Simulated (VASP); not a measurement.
The system is Li2Se.

```
Se Li
1.0
     0.00000    3.00250    3.00250
     3.00250    0.00000    3.00250
     3.00250    3.00250    0.00000
Se Li
1 2
Cartesian
  0.0000 0.0000 0.0000
  4.5038 4.5038 4.5038
  1.5012 1.5012 1.5012
```

```yaml
Program: VASP 6.6.1
Task: relaxation of cell and atoms
Functional: RPBE
Potentials_or_basis: VASP PAW PBE potentials, release 64 (Se, Li_sv)
Cutoff: 600 eV
k_mesh: 8 × 8 × 8
Occupations: fermi-dirac, width 0.05 eV
Spin: no spin polarisation
```

At the start: pressure 1.2 GPa; volume 18.05 Å³/atom.

**Question.** Where does the relaxation end?

**Answer.** Over 3 steps the energy falls by 2.5 meV/atom and the volume is 18.73 Å³/atom (+3.8 %); space group Fm-3m (No. 225, to 0.05 Å).

The path:
```
step  energy change (eV)  largest force (eV/Å)  pressure (GPa)  volume (Å³)
   1              0.0000                0.0000            1.22        54.14
   2             -0.0059                0.0000            0.53        55.22
   3             -0.0074                0.0000           -0.03        56.20
```

Final structure:
```
Se Li
1.0
     0.00000    3.04013    3.04013
     3.04013    0.00000    3.04013
     3.04013    3.04013    0.00000
Se Li
1 2
Direct
  0.00000 0.00000 0.00000
  0.75000 0.75000 0.75000
  0.25000 0.25000 0.25000
```

Caveat: the cutoff is under 1.25 times the usual one of these potentials, so pressure, stress and relaxed cells hold a basis-set (Pulay) error; the PAW data sets were made with another functional, which shifts forces and pressure a little.

The RPBE cell relaxation behind this (3 atoms in its input) needed 44 s on one MPI rank of Intel Xeon Platinum 8375C (Ice Lake). Launch command: `mpirun -np 1 vasp_std > vasp.out`. The host was shared with other jobs.
